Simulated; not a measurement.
**K2Se: response to biaxial strain in the a-b plane**

An exercise on one series of results from a longer session: the logs are not shown, and one member is left open.

Computed with an electronic-structure code (DFT PBEsol, scalar-relativistic, plane waves, PAW, unless a step's input says otherwise).

2 further runs of the same task are left out: 2 set aside as unsound or not needed.

## The starting structure

Symmetry: Fm-3m, No. 225, cubic system. Conventional cell: a = 7.610 Å, b = 7.610 Å, c = 7.610 Å, α = 90.00°, β = 90.00°, γ = 90.00°. K (site symmetry -43m) has 4 Se at 3.30 Å as nearest neighbours. Around Se (site symmetry m-3m) lie 8 K at 3.30 Å.

Coordinates:

```cif
data_structure
_symmetry_space_group_name_H-M 'Fm-3m'
_symmetry_Int_Tables_number 225
_cell_length_a 7.6097
_cell_length_b 7.6097
_cell_length_c 7.6097
_cell_angle_alpha 90.000
_cell_angle_beta 90.000
_cell_angle_gamma 90.000
_cell_volume 440.66
loop_
_atom_site_label
_atom_site_type_symbol
_atom_site_symmetry_multiplicity
_atom_site_Wyckoff_symbol
_atom_site_fract_x
_atom_site_fract_y
_atom_site_fract_z
_atom_site_occupancy
K1 K 8 c 0.75000 0.75000 0.25000 1
Se1 Se 4 a 0.00000 0.00000 0.00000 1
```

The unstrained cell comes from an earlier run at this level (6 atoms, E(σ→0) -16919.0629 eV, gap 2.11 eV over the zone).

The first run:

Input file input.yaml:

```yaml
crystal:
  lattice:
    - [3.7667983468, 3.7667983468, 0.0]
    - [-3.7667983468, 3.7667983468, 0.0]
    - [0.0, 0.0, 7.6553517917]
  atoms:
    - { symbol: K, position: [0.0, 0.5, 0.75] }
    - { symbol: K, position: [0.5, 0.0, 0.75] }
    - { symbol: K, position: [0.5, 0.0, 0.25] }
    - { symbol: K, position: [0.0, 0.5, 0.25] }
    - { symbol: Se, position: [0.0, 0.0, 0.0] }
    - { symbol: Se, position: [0.5, 0.5, 0.5] }
basis:
  ecutwfc: 420
kpoints:
  mp_grid: { grid: [6, 6, 4] }
hamiltonian:
  xc: pbesol
scf:
  occupations: { method: gaussian, width: 0.02 }
output:
  forces: true
  stress: true
  eigenvalues: true
relax:
  adjacent_minimum: "off"
  f_tol: 0.008
  max_steps: 40
  cell: { stress_tol: 0.015, fix: [a, b, gamma] }
```

Run with:

```bash
> dft run input.yaml --threads 1 --pin off --max-ram 1331MiB --backend cpu --events-out ev --progress --plain --runs-dir out
```

Steps of the session up to this table: The cell strained by -1.0 %; Band edges over the zone at -1.0 %; Strain +1.0 %; Seeking the band edges at +1.0 %; At -2.0 %; Band edges over the zone at -2.0 %; At +2.0 %; The gap over the whole zone at +2.0 %; Strain -3.0 %; Seeking the band edges at -3.0 %; At +3.0 %; Band edges over the zone at +3.0 %.

One table of the session follows, with a row left open; its other results are not shown here.

Lengths are those of the vectors of the cell that was run; stresses in GPa:

| strain (%) | ΔE (meV/atom) | a (Å) | b (Å) | c (Å) | gap (eV) |
| --- | --- | --- | --- | --- | --- |
| -3.0 | 7.3 | 5.219 | 5.219 | 7.779 | 2.13 |
| -2.0 | ? | ? | ? | ? | ? |
| -1.0 | 0.8 | 5.327 | 5.327 | 7.666 | 2.12 |
| +0.0 | 0.0 | 5.381 | 5.381 | 7.610 | 2.11 |
| +1.0 | 0.7 | 5.435 | 5.435 | 7.564 | 2.07 |
| +2.0 | 3.0 | 5.488 | 5.488 | 7.511 | 2.03 |
| +3.0 | 6.7 | 5.542 | 5.542 | 7.464 | 1.99 |

**Question.** Estimate the row for strain (%) = -2.0.

Worked estimate for «ΔE (meV/atom)». A straight line through the neighbours (-3.0, 7.3) and (-1.0, 0.8) gives 7.3 + (0.8 − 7.3) × (-2.0 + 3.0) / (-1.0 + 3.0) = 4.0; a parabola fitted to 3 rows on both sides gives 3.2.

**Answer.** ΔE (meV/atom): 3.2; a (Å): 5.273; b (Å): 5.273; c (Å): 7.722; gap (eV): 2.13. In «ΔE (meV/atom)» the line misses by +0.8 and the parabola by 0.0.

ΔE is over the unstrained cell. Stress in GPa, positive in compression, on the Cartesian axes of the input. Gaps are Kohn-Sham gaps over the whole zone.

Caveats from the session: The gap runs from 2.13 eV at -3.0 % through 2.11 to 1.99 eV at +3.0 %.

Time and hardware: 15 timed runs behind this (inputs of 3 to 6 atoms) needed 8.3 to 61 s of wall time each (median 47 s), on one thread (processor not recorded). Among them: PBEsol single point (6 atoms), 15 s; PBEsol cell relaxation (7 runs, 3 to 6 atoms), 8.3 to 61 s each. Each time covers all that its run computed. The program was a development build.
